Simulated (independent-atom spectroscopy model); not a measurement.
Li₂PbO₃: X-ray fluorescence

Material: Li₂PbO₃, density 7.013 g/cm³ (from a DFT-relaxed cell). Simulated primary fluorescence of a thick homogeneous sample (Sherman equation, xraylib cascade cross sections); no secondary enhancement or detector response. Only a fixed set of main lines is modelled (Kα, Kβ; from Sc Lℓ, Lη, Lα, Lβ1-4,6,15, Lγ1-3; from Gd Mα and Mβ, which are rough), and Siegbahn partners within 80 eV are merged at their weighted mean. Lines under 1 keV or 0.3 % are left out.

Conditions: 22.163 keV photons, incidence 60°, take-off 40° from the surface.

| energy (keV) | assignment | relative intensity | depth (μm) |
| --- | --- | --- | --- |
| 2.347 | Pb Mα1,2 | 2.6 | 1.1 |
| 2.444 | Pb Mβ | 1.6 | 1.2 |
| 9.184 | Pb Lℓ | 4.5 | 5.6 |
| 10.450 | Pb Lα2 | 11.2 | 7.1 |
| 10.551 | Pb Lα1 | 100.0 | 7.2 |
| 11.349 | Pb Lη | 2.0 | 8.2 |
| 12.142 | Pb Lβ6 | 1.8 | 9.1 |
| 12.307 | Pb Lβ4 | 8.2 | 9.3 |
| 12.614 | Pb Lβ1 | 85.5 | 9.7 |
| 12.620 | Pb Lβ2,15 | 28.7 | 9.7 |
| 12.794 | Pb Lβ3 | 9.5 | 9.9 |
| 14.765 | Pb Lγ1 | 12.9 | 7.2 |
| 15.097 | Pb Lγ2 | 1.7 | 7.5 |
| 15.216 | Pb Lγ3 | 1.6 | 6.0 |

The depth is the 1/e sampling depth of each line in this geometry.

No peak is listed for Li, O: its lines are not excited, lie outside the range or fall under the cut.
